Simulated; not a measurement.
Crystal: GaAgSe2.

```
CELL_PARAMETERS angstrom
-2.99605 2.99605 5.44150
2.99605 -2.99605 5.44150
2.99605 2.99605 -5.44150
ATOMIC_POSITIONS crystal
Ag 0.75000 0.25000 0.50000
Ag 0.00000 0.00000 0.00000
Se 0.16330 0.62500 0.03830
Se 0.87500 0.83670 0.46170
Se 0.58670 0.12500 0.96170
Se 0.37500 0.41330 0.53830
Ga 0.25000 0.75000 0.50000
Ga 0.50000 0.50000 0.00000
```

| Quantity | Value |
| --- | --- |
| Program | unnamed code |
| Task | single point |
| Functional | PBE |
| Potentials or basis | all-electron LAPW, scalar-relativistic |
| Cutoff | 332 eV (chosen from the basis error) |
| Basis error allowed | 0.001 eV/atom |
| k mesh | 6 × 6 × 6 |
| Occupations | fermi-dirac, width 0.05 eV |
| Spin | no spin polarisation |

On this cell: pressure 3.4 GPa; largest force 0.577 eV/Å; band gap on the k mesh 0.53 eV, direct.

The same run follows on a disturbed copy (atoms moved at random, drawn with an rms of 0.05 Å):

```
Ag Se Ga
1.0
    -2.99605    2.99605    5.44150
     2.99605   -2.99605    5.44150
     2.99605    2.99605   -5.44150
Ag Se Ga
2 4 2
Direct
  0.74943 0.25420 0.49443
  0.00655 0.00123 0.00283
  0.17191 0.62801 0.04392
  0.86294 0.82898 0.44718
  0.57958 0.13632 0.96389
  0.37484 0.41661 0.53533
  0.25939 0.75625 0.50795
  0.49877 0.49472 0.99358
```

Problem. What does the disturbed cell give?

Solution. The energy moves by +20.7 meV/atom; pressure 3.9 GPa; largest force 1.363 eV/Å; band gap on the k mesh 0.60 eV, direct.

Forces on the atoms (eV/Å):
```
Ag   0.052  0.219 -0.102
Ag  -0.005 -0.156 -0.029
Se   0.129 -0.879 -0.199
Se   0.747  0.585  0.598
Se  -0.624  1.194 -0.205
Se  -0.596  0.127 -0.138
Ga   0.094 -0.542 -0.338
Ga   0.203 -0.549  0.413
```

Stress tensor (GPa, compression positive):
```
 4.04  0.03  1.03
 0.03  3.87 -0.46
 1.03 -0.46  3.88
```

Of two timed runs behind this (PBE single point; inputs of 8 atoms), the shorter took 3.8 min of wall time and the longer 15 min, on 4 threads of Intel Xeon at 2.5 GHz (Skylake/Cascade Lake). Launch command: `dft run input.yaml --threads 4 --pin off --max-ram 12288MiB --backend cpu --events-out ev --progress --plain --runs-dir out`. The hosts were shared with other jobs. The program was a development build.
